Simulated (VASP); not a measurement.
# KNbO₃: nudged elastic band

KNbO₃, P4mm (no. 99), 5 atoms in the cell. PBE, nudged elastic band; PAW potentials Nb_sv, K_sv, O (PBE set).

Path: polar cell switched through its nonpolar parent at fixed lattice; Moving images: 3.

## Input

INCAR.step1:
```
PREC = Normal
ENCUT = 500
EDIFF = 1E-6
ISMEAR = 0
SIGMA = 0.05
LREAL = False
LASPH = True
NELM = 100
ALGO = Normal
LWAVE = False
LCHARG = False
IBRION = 2
NSW = 100
ISIF = 2
EDIFFG = -0.02
POTIM = 0.5
KPAR = 6
```

INCAR.step3:
```
PREC = Normal
ENCUT = 500
EDIFF = 1E-6
ISMEAR = 0
SIGMA = 0.05
LREAL = False
LASPH = True
NELM = 100
ALGO = Normal
LWAVE = False
LCHARG = False
IBRION = 1
POTIM = 0.3
NSW = 200
EDIFFG = -0.02
SPRING = -5
IMAGES = 3
KPAR = 2
```

KPOINTS:
```
k-points
0
Gamma
  5 5 5
```

00/POSCAR:
```
KNbO3
1.0
    3.9960000000      0.0000000000      0.0000000000
    0.0000000000      3.9960000000      0.0000000000
    0.0000000000      0.0000000000      4.0630000000
Nb K O
1 1 3
Direct
    0.5000000000      0.5000000000      0.5018406879
    1.0000000000      0.0000000000      0.0177866660
    0.0000000000      0.5000000000      0.5396946967
    0.5000000000      0.0000000000      0.5396946967
    0.5000000000      0.5000000000      0.0429832527
```

01/POSCAR:
```
KNbO3
1.0
    3.9960000000      0.0000000000      0.0000000000
    0.0000000000      3.9960000000      0.0000000000
    0.0000000000      0.0000000000      4.0630000000
Nb K O
1 1 3
Direct
    0.5000000000      0.5000000000      0.5151202694
    1.0000000000      0.0000000000      0.0230934839
    0.0000000000      0.5000000000      0.5340473157
    0.5000000000      0.0000000000      0.5340473157
    0.5000000000      0.5000000000      0.0356916152
```

02/POSCAR:
```
KNbO3
1.0
    3.9960000000      0.0000000000      0.0000000000
    0.0000000000      3.9960000000      0.0000000000
    0.0000000000      0.0000000000      4.0630000000
Nb K O
1 1 3
Direct
    0.5000000000      0.5000000000      0.5283998509
    1.0000000000      0.0000000000      0.0284003019
    0.0000000000      0.5000000000      0.5283999347
    0.5000000000      0.0000000000      0.5283999347
    0.5000000000      0.5000000000      0.0283999777
```

03/POSCAR:
```
KNbO3
1.0
    3.9960000000      0.0000000000      0.0000000000
    0.0000000000      3.9960000000      0.0000000000
    0.0000000000      0.0000000000      4.0630000000
Nb K O
1 1 3
Direct
    0.5000000000      0.5000000000      0.5416794325
    1.0000000000      0.0000000000      0.0337071198
    0.0000000000      0.5000000000      0.5227525538
    0.5000000000      0.0000000000      0.5227525538
    0.5000000000      0.5000000000      0.0211083402
```

04/POSCAR:
```
KNbO3
1.0
    3.9960000000      0.0000000000      0.0000000000
    0.0000000000      3.9960000000      0.0000000000
    0.0000000000      0.0000000000      4.0630000000
Nb K O
1 1 3
Direct
    0.5000000000      0.5000000000      0.5549590140
    1.0000000000      0.0000000000      0.0390139378
    0.0000000000      0.5000000000      0.5171051728
    0.5000000000      0.0000000000      0.5171051728
    0.5000000000      0.5000000000      0.0138167027
```

POSCAR.step1:
```
KNbO3
1.0
    3.9960000000      0.0000000000      0.0000000000
    0.0000000000      3.9960000000      0.0000000000
    0.0000000000      0.0000000000      4.0630000000
Nb K O
1 1 3
Direct
    0.5000000000      0.5000000000      0.5000000000
    0.0000000000      0.0000000000      0.0180000000
    0.0000000000      0.5000000000      0.5400000000
    0.5000000000      0.0000000000      0.5400000000
    0.5000000000      0.5000000000      0.0440000000
```

POSCAR.step2:
```
KNbO3
1.0
    3.9960000000      0.0000000000      0.0000000000
    0.0000000000      3.9960000000      0.0000000000
    0.0000000000      0.0000000000      4.0630000000
Nb K O
1 1 3
Direct
    0.5000000000      0.5000000000      0.5000000000
    0.0000000000      0.0000000000     -0.0180000000
    0.0000000000      0.5000000000      0.4600000000
    0.5000000000      0.0000000000      0.4600000000
    0.5000000000      0.5000000000     -0.0440000000
```

Commands (each step's output is kept before the next begins):
```
cat potpaw_PBE.64/Nb_sv/POTCAR potpaw_PBE.64/K_sv/POTCAR potpaw_PBE.64/O/POTCAR > POTCAR
cp INCAR.step1 INCAR
cp POSCAR.step1 POSCAR
mpirun -np 6 vasp_std > vasp.out
cp POSCAR.step2 POSCAR
mpirun -np 6 vasp_std > vasp.out
# 00 and 04 hold the relaxed ends, the second shifted as a whole so that the mean position stays; the images between are interpolated (linear, which pair distances (IDPP) leave as it is)
cp INCAR.step3 INCAR
mpirun -np 6 vasp_std > vasp.out
```

## Result

- Barrier (eV): 0.050
- Barrier of the reverse step (eV): 0.050
- Energy of the second end over the first (eV): 0.000
- Top of the path (share of its length): 0.50
- Length of the path (Å): 0.33
- Steps of the band: 5
- Ionic steps, all stages: 13
- Electronic steps, all stages: 151

Energy along the relaxed band:

| Image | Distance along the path (Å) | Energy above the first end (eV) | Slope along the path (eV/Å) | Largest force across the path (eV/Å) |
|---|---|---|---|---|
| 0 | 0.000 | 0.000 | relaxed end |  |
| 1 | 0.083 | 0.022 | 0.513 | 0.003 |
| 2 | 0.165 | 0.050 | -0.000 | 0.000 |
| 3 | 0.248 | 0.022 | -0.514 | 0.003 |
| 4 | 0.331 | -0.000 | relaxed end |  |

The two ends have the same energy within 0.01 eV.

VASP 6.6.1 took 44 s on 6 cores (Intel Xeon Platinum 8488C (Sapphire Rapids)), a shared host.
